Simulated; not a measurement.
# MgBr2 (P-3m1) under strain

MgBr2 (started from an entry of an open crystallographic database), relaxed with r2SCAN+rVV10 in a plane-wave code. It is trigonal, P-3m1 (No. 164); a = 3.827 Å, c = 6.270 Å in the conventional setting, 26.51 Å³ an atom. Mg has 6 Br at 2.67 Å; Br has 3 Mg at 2.67 Å.

The axes x, y and z are those of this cell:
```
Mg Br
1.0
     3.82723    0.00000    0.00000
    -1.91361    3.31448    0.00000
     0.00000    0.00000    6.27047
Mg Br
1 2
Direct
  0.00000 0.00000 0.00000
  0.33333 0.66667 0.23920
  0.66667 0.33333 0.76080
```

Unstrained: The PBE gap is direct at Γ: 4.364 eV. With r2SCAN the gap is 5.204 eV and direct, at Γ. HSE06 gives a direct gap of 5.585 eV at Γ. Meshes: PBE 12×12×4, r2SCAN 12×12×4, HSE06 6×6×4. Strains are changes of length per length, and xy shears are angles. After each strain the atoms were relaxed again with r2SCAN+rVV10 in this cell and within any symmetry left, so distortions that break it or need a larger cell weren't tested; points keep the names that they have in the unstrained zone. The values are computed, spin-unpolarised, and not measurements.

Changes of the least gap in eV (an overlap counts as a negative gap):

| strain | volume change (%) | space group | PBE | r2SCAN | HSE06 |
| --- | --- | --- | --- | --- | --- |
| uniaxial +3.68 % along x | +3.7 | C2/m | -0.224 | -0.243 | -0.236 |
| uniaxial +5.0 % along y | +5.0 | C2/m | -0.295 | -0.321 | -0.312 |
| xy shear, engineering strain (angle) +0.71 % | 0.0 | P-1 | 0.000 | -0.001 | 0.000 |
| isotropic +0.9 % on every length | +2.7 | P-3m1 | -0.071 | -0.081 | -0.076 |

Uniaxial +3.68 % along x, other directions held. HSE06: the gap goes from 5.585 to 5.349 eV (-0.236 eV). Stress change with PBE, compression positive: xx -2.03, yy -0.68, zz -0.38, yz +0.05 GPa.

Uniaxial +5.0 % along y, other directions held. HSE06: the gap goes from 5.585 to 5.273 eV (-0.312 eV). Stress change with PBE, compression positive: xx -0.83, yy -2.66, zz -0.48, yz -0.06 GPa.

Xy shear, engineering strain (angle) +0.71 %. HSE06: the gap goes from 5.585 to 5.585 eV (0.000 eV). Stress change with PBE, compression positive: xx 0.00, yy 0.00, zz 0.00, xy -0.16, xz +0.02 GPa.

Isotropic +0.9 % on every length. HSE06: the gap goes from 5.585 to 5.509 eV (-0.076 eV). Stress change with PBE, compression positive: xx -0.78, yy -0.78, zz -0.38 GPa. For HSE06, dE_g/d ln V = -2.8 eV over this step.

Spin-orbit coupling is left out.

The meshes of the hybrids are coarse, so their gaps aren't converged to the digits shown.

Wall times with 3 atoms in the input: PBE single point (5 runs), 1.7 to 5.9 s each; r2SCAN single point (5 runs), 4.1 to 15 s each; HSE06 single point (5 runs), 34 to 67 s each. They ran on 4 threads of Arm Neoverse V1. Launch command: `dft run input.yaml --threads 4 --pin off --max-ram 4608MiB --backend cpu --events-out ev --progress --plain --runs-dir out`. The times give a sense of scale, and aren't a controlled comparison. The hosts were shared with other jobs. The program was a development build.
